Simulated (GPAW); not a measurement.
SrFeO3:

```
Sr Fe O
1.0
     3.82881    0.00000    0.00000
     0.00000    3.82881    0.00000
     0.00000    0.00000    3.82881
Sr Fe O
1 1 3
Direct
  0.00000 0.00000 0.00000
  0.50000 0.50000 0.50000
  0.50000 0.50000 0.00000
  0.50000 0.00000 0.50000
  0.00000 0.50000 0.50000
```

The cell is a database's computed one.

| Quantity | Value |
| --- | --- |
| Program | GPAW 26.7.0 |
| Task | single point |
| Functional | PBEsol |
| Potentials or basis | PAW data sets generated in the run's folder for this functional |
| Cutoff | 800 eV |
| Basis | pw |
| k mesh | 7 × 7 × 7 |
| Occupations | fermi-dirac, width 0.05 eV |
| Spin | collinear spin, ferromagnetic start |
| Starting moments | [0.0, 3.0, 0.0, 0.0, 0.0] μB |

On this cell: pressure -4.0 GPa; largest force zero by symmetry; net moment 3.31 μB per cell; site moments Sr +0.01; Fe +2.71; O +0.11 μB; band gap on the k mesh none (metal or under the smearing width).

The same run follows on a disturbed copy (atoms moved at random, drawn with an rms of 0.05 Å):

```
Sr Fe O
1.0
     3.82881    0.00000    0.00000
     0.00000    3.82881    0.00000
     0.00000    0.00000    3.82881
Sr Fe O
1 1 3
Cartesian
  0.0621 -0.0246 -0.0263
  1.9273 1.8947 1.9154
  1.9525 1.9344 -0.0579
  1.9782 0.0006 1.8794
  0.0791 1.9370 1.9346
```

Q: What does the disturbed cell give?

A: The energy (extrapolated to zero smearing) moves by +9.2 meV/atom; pressure -3.2 GPa; largest force 0.722 eV/Å; net moment 3.28 μB per cell; site moments Sr +0.01; Fe +2.68; O +0.11 μB; band gap on the k mesh none (metal or under the smearing width).

Forces on the atoms (eV/Å):
```
Sr  -0.111  0.081  0.058
Fe   0.515  0.154 -0.361
O    0.131 -0.135  0.697
O    0.024  0.046 -0.085
O   -0.559 -0.147 -0.309
```

Stress tensor (GPa, compression positive):
```
-2.82 -0.01  0.10
-0.01 -3.75  0.05
 0.10  0.05 -3.03
```

Caveats: a cell with one magnetic atom can't hold antiferromagnetic order, which such compounds often take; semilocal functionals often make such compounds metallic where correlation or magnetic order opens a gap, which also shifts bond lengths.

Time and hardware: of two timed runs behind this (PBEsol single point; inputs of 5 atoms), the shorter took 72 s of wall time and the longer 3.1 min, on 1 to 4 threads or MPI ranks of Arm Neoverse V1 or Arm Neoverse V2. The hosts were shared, so the times are rough.
